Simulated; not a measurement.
Space group I4/mcm (No. 140). a = 6.421 Å, b = 6.421 Å, c = 5.147 Å, α = 90.00°, β = 90.00°, γ = 90.00°
```tsv
atom	site	symmetry	x	y	z
Zr	8h	m.2m	0.1631	0.6631	0.0000
Ni	4a	422	0.0000	0.0000	0.2500
```

Equation of state of this Zr2Ni structure (not necessarily the ground state), with shape and atoms relaxed at each volume where symmetry leaves them free. It has no gap at any of these volumes. All numbers below come from an electronic-structure code, DFT PBEsol, scalar-relativistic, plane waves, PAW.

Plane waves to 420 eV, a k mesh through Γ of 10×10×10 on the computed 6-atom cell and Gaussian smearing (0.10 eV); no spin polarisation.

| V (Å³/atom) | E − E(largest V) (meV/atom) | P (GPa) |
| --- | --- | --- |
| 15.565 | 64.56 | 21.08 |
| 16.095 | 5.87 | 14.61 |
| 16.626 | -32.96 | 9.02 |
| 17.156 | -54.60 | 4.19 |
| 17.687 | -61.31 | 0.00 |
| 18.218 | -55.10 | -3.62 |
| 18.748 | -37.75 | -6.72 |
| 19.456 | 0.00 | -10.20 |

Fit a third-order Birch–Murnaghan equation to E(V).

V0 = 17.69 Å³/atom, B0 = 129 GPa, B0' = 3.8.

Spin polarisation was left out, and a magnetic state may lie lower.

Wall-clock times with 6 atoms in the input, where recorded: PBEsol fixed-volume relaxation (4 runs), 4 to 5.1 min each; PBEsol cell relaxation, 6.9 min. They ran on one thread of Arm Neoverse N1. The times give a sense of scale, and aren't a controlled comparison. The hosts were shared, and the program was a development build.
